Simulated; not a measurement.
**GaAs: relaxing the atoms and single point**

Aim: for GaAs, 2 runs in a chain (relaxing the atoms and single point).

Computed with an electronic-structure code (DFT PBE, scalar-relativistic, plane waves, PAW, and further levels as typed in the inputs, unless a step's input says otherwise).

**What was measured.**

“Evidence of valence band perturbations in GaAsN/GaAs(001): A combined variable-angle spectroscopic ellipsometry and modulated photoreflectance investigation”, 2008, arxiv:0805.2212 reports, for a bulk crystal of GaAs at 300 K: band gap 1.418 ± 0.005 eV (direct).

The results are compared with them further down.

## (1) The starting structure

It takes space group F-43m (No. 216, cubic). The conventional cell has a = 5.653 Å, b = 5.653 Å, c = 5.653 Å, α = 90.00°, β = 90.00°, γ = 90.00°. Ga (site symmetry -43m) has 4 As at 2.45 Å as nearest neighbours. As (site symmetry -43m) is surrounded by 4 Ga at 2.45 Å.

Structure file:

```cif
data_structure
_symmetry_space_group_name_H-M 'P 1'
_symmetry_Int_Tables_number 1
_cell_length_a 3.9973
_cell_length_b 3.9973
_cell_length_c 3.9973
_cell_angle_alpha 60.000
_cell_angle_beta 60.000
_cell_angle_gamma 60.000
_cell_volume 45.16
loop_
_atom_site_label
_atom_site_type_symbol
_atom_site_fract_x
_atom_site_fract_y
_atom_site_fract_z
_atom_site_occupancy
Ga1 Ga 0.00000 0.00000 0.00000 1
As1 As 0.25000 0.25000 0.25000 1
```

## (2) Relaxing the atoms: GaAs, no spin

input.yaml reads:

```yaml
crystal:
  lattice:
    - [0.0, 2.8265, 2.8265]
    - [2.8265, 0.0, 2.8265]
    - [2.8265, 2.8265, 0.0]
  atoms:
    - { symbol: Ga, position: [0.0, 0.0, 0.0] }
    - { symbol: As, position: [0.25, 0.25, 0.25] }
scf:
  occupations: { method: gaussian, width: 0.01 }
output:
  forces: true
  stress: true
hamiltonian:
  xc: pbe
kpoints:
  mp_grid: { grid: [8, 8, 8] }
relax:
  f_tol: 0.001
```

Run with:

```
> dft run input.yaml --threads 8 --pin off --max-ram 24576MiB --backend cpu --events-out ev --progress --plain --runs-dir out
```

The log of the run (excerpt; [...] marks lines left out):

```text
Warning: output.stress: scf.convergence.dr2_threshold = 1e-7 eV (the SCF's general default) is looser than the 2e-10 eV advised for a printed stress (1e-10 eV for each atom of the cell: 2). What an SCF threshold leaves in a stress goes as its square root, and in the free energy as the [...]
Warning: RAYON_NUM_THREADS=8 ignored (pool sized by the plan → 8); use --threads N
[...]
Pseudopotentials: kind: paw
Pseudopotential: Ga, paw, valence charge 13, recommended cutoff 420 eV (normal), Ga.paw
Pseudopotential: As, paw, valence charge 15, recommended cutoff 420 eV (normal), As.paw
Functional definition: PBE
[...]
Crystal: 2 atoms, lattice volume = 45.162 Å³
Basis set: ecut = 420 eV, 893 PW (Γ), exchange–correlation on 54×54×54 points (8 copies of the dense FFT grid, shifted against one another)
Bands: 18, of which v1, the nominal top of the filled ones, is band 14 counted from 1 (13 counted from 0)
Symmetry: 24 space group operations
Space group: F-43m (ITA 216), of the structure as read, at distance tolerance 3.6e-5 Å
k-points: 29 of 512 (time reversal used)
[...]
SCF iter   1: F=—  HF=-8639.834602 eV  |F-HF|=—  |Δ(HF+E_count)|=         —  Δρ=1.78e-3  dr2=2.38e-3  ethr=1.77e-3  ⟨swp⟩=6.0  Hψ=2458  notcnv=0
[...]
SCF iter   6: F=-8639.833709 eV  HF=-8639.833709 eV  |F-HF|=3.16e-9  |Δ(HF+E_count)|=   4.88e-7  Δρ=5.83e-6  dr2=2.11e-8  ethr=3.57e-10  ⟨swp⟩=4.3  Hψ=1870  notcnv=0
[...]
relax step   1: F+E_penalty+E_count = -8639.83370917 eV  Δ(F+E_penalty+E_count) = +0.000e0 eV  max|allowed force component| = 1.110e-16 eV/Å  Δτ_max = 0.0000 Å  (6 SCF iters, accepted)
SCF converged after 6 iterations
Free energy (F): -8639.833709 eV
[...]
E sigma→0 (E₀):  -8639.833709 eV
Fermi energy:    8.448445 eV
[...]
--- Forces (eV/Å), atoms counted from 1 ---
  atom   1  Ga     0.00000000    -0.00000000    -0.00000000
  atom   2  As    -0.00000000    -0.00000000     0.00000000
[...]
--- Stress (GPa, compression-positive) ---
        3.297749       0.000000      -0.000000
       -0.000000       3.297749       0.000000
       -0.000000       0.000000       3.297749
  P = ⅓ Tr σ = 3.2977 GPa (32.977 kbar)
--- Relaxed structure (1 steps of the walk, 1 accepted, 0 SCFs on fresh bases) ---
  F+E_penalty+E_count = -8639.83370917 eV   max|allowed force component| = 1.110e-16 eV/Å
  atoms:
    - { symbol: Ga, position: [0.0, 0.0, 0.0] }
    - { symbol: As, position: [0.25, 0.25, 0.25] }
```

It took 0.89 s on 8 threads of AMD EPYC 7R43 (Zen 3), shared host; peak memory 0.42 GiB.

## (3) Single point: HSE06 with spin-orbit coupling, mesh 6×6×6

It takes the final geometry of step 2.

input.yaml reads:

```yaml
crystal:
  lattice:
    - [0.0, 2.8265, 2.8265]
    - [2.8265, 0.0, 2.8265]
    - [2.8265, 2.8265, 0.0]
  atoms:
    - { symbol: Ga, position: [0.0, 0.0, 0.0] }
    - { symbol: As, position: [0.25, 0.25, 0.25] }
scf:
  occupations: { method: gaussian, width: 0.01 }
  n_extra_bands: 8
output:
  eigenvalues: true
  eigenstates:
    kpoints: [[0, 0, 0], [0.5, 0.5, 0.5], [0.5, 0.5, 0]]
    e_range: [-5, 5]
hamiltonian:
  xc: hse06
  pseudopotentials: { kind: paw_fr }
kpoints:
  mp_grid: { grid: [6, 6, 6] }
magnetization:
  noncollinear: true
  spin_orbit: true
```

Run with:

```
> dft run input.yaml --threads 8 --pin off --max-ram 24576MiB --backend cpu --events-out ev --progress --plain --runs-dir out
```

The log of the run (excerpt; [...] marks lines left out):

```text
Warning: RAYON_NUM_THREADS=8 ignored (pool sized by the plan → 8); use --threads N
scf.n_extra_bands = 8 over 28 filled bands (N_el = 28.0): the run solves 36 bands
[...]
Pseudopotentials: kind: paw_fr
Pseudopotential: Ga, paw_fr, valence charge 13, recommended cutoff 420 eV (normal), Ga.paw#standard-fr
Pseudopotential: As, paw_fr, valence charge 15, recommended cutoff 420 eV (normal), As.paw#standard-fr
Functional definition: HSE06
[...]
non-collinear run that drives no moment, with spin-orbit: no starting moment large enough to seed its density (crystal.atoms[].spin), no starting occupations that ask for one, no magnetisation constraint and no magnetic field, so the semilocal B_xc is pinned to zero
Crystal: 2 atoms, lattice volume = 45.162 Å³
Basis set: ecut = 420 eV, 893 PW (Γ)
Bands: 36, of which v1, the nominal top of the filled ones, is band 28 counted from 1 (27 counted from 0)
[...]
Projection manifold: j_resolved (fully-relativistic pseudo-atomic orbitals)
[...]
Frozen-core exchange: fock
[...]
SCF iter   4: F=-8640.238690 eV  HF=-8640.238690 eV  |F-HF|=2.02e-9  |Δ(HF+E_count)|=   2.06e-9  Δρ=5.44e-6  dr2=1.70e-8  dr2_m=0.00e0 (ungated)  ethr=1.57e-11  |M|=0.00e0 ∫|m|=0.00e0 μB  |m|>n=0.0e0 m-floor=0.0e0 τ_xc=0.0e0  ⟨swp⟩=4.1  Hψ=2708  notcnv=0
[...]
hybrid outer 2: dexx = +1.811e-6 eV, tail = 7.88e-8 eV, Δε = 2.75e-3 eV (about 1.29e-4 eV left of the loop's levels)
NSCF: frozen V_eff on 3 k-points
hybrid SCF converged: 2 outer / 11 inner (+6 warm-up), last move |dexx| = 1.81e-6 eV, tail = 7.88e-8 eV
Magnetization: |M| = 0.0000 μB,  M = (+0.0000, +0.0000, +0.0000) μB
Absolute magnetization: 0.0000 μB (∫|m|)
  site 0: m = (+0.0000, +0.0000, +0.0000) μB, |m| = 0.0000 μB  (R = 1.01 Å)
  site 1: m = (+0.0000, +0.0000, +0.0000) μB, |m| = 0.0000 μB  (R = 1.01 Å)
Free energy (F): -8640.238690 eV
Frozen-core exchange: fock
[...]
E sigma→0 (E₀):  -8640.238690 eV
Fermi energy:    8.557168 eV
[...]
--- Band table (eV; the first three rows and the last of 16) ---
[...]
```

Run time: 84 s. Hardware: 8 threads of AMD EPYC 7R43 (Zen 3), shared host; peak memory 2.7 GiB.

## (4) Summary of results

```
step                           level  k mesh  volume (Å³/atom)  pressure (GPa)  energy (eV)  gap on the mesh (eV)    time
   2                             PBE   8×8×8             22.58             3.3    -8639.834                   n/a  0.89 s
   3  HSE06 with spin-orbit coupling   6×6×6             22.58             n/a    -8640.239                  1.30    84 s
```

Totals of different systems or levels have different zeros; only balanced differences at one level mean anything.

In words: A measured gap of GaAs is 1.418 eV (direct; 300 K; “Evidence of valence band perturbations in GaAsN/GaAs(001): A combined variable-angle spectroscopic ellipsometry and modulated photoreflectance investigation”, 2008, arxiv:0805.2212); the calculated 1.30 eV misses it by -0.11 eV. 3 values of this kind are on record (1.412 to 1.51 eV); this one was drawn at random among those near their median, those with a stated uncertainty first. It is a Kohn-Sham gap, without temperature or zero-point motion.
